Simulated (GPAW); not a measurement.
Crystal: Fe.

```
Fe
1.0
    -1.44300    1.44300    1.44300
     1.44300   -1.44300    1.44300
     1.44300    1.44300   -1.44300
Fe
1
Direct
  0.00000 0.00000 0.00000
```

Base run:

* Program: GPAW 26.7.0
* Functional: PBEsol
* Potentials or basis: PAW data sets generated in the run's folder for this functional
* Cutoff: 600 eV
* Basis: pw
* k mesh: 13 × 13 × 13
* Occupations: fermi-dirac, width 0.05 eV
* Spin: collinear spin, ferromagnetic start
* Starting moments: [3.0] μB
* Hubbard terms: Fe d U = 8 eV

Its results: pressure 33.0 GPa; net moment 3.39 μB per cell; site moments Fe +3.59 μB.

Question: After a change of settings the same cell gave: pressure 9.2 GPa; net moment 2.94 μB per cell; site moments Fe +3.12 μB. Which change was it?
A. hubbard terms from Fe d U = 8 eV to none
B. hubbard terms from Fe d U = 8 eV to Fe d U = 4 eV
C. hubbard terms from Fe d U = 8 eV to Fe d U = 6 eV

Answer: B.

Caveats: the U is typed as a test and isn't derived for this compound; the pressure on the cell as given is tens of GPa (some runs).

Wall-clock times: PBEsol+U band structure (5 runs), 29 to 31 s each; PBEsol band structure, 31 s. They ran on one thread of Arm Neoverse V1. Each time covers all that its run computed. The hosts were shared, so the times are rough.
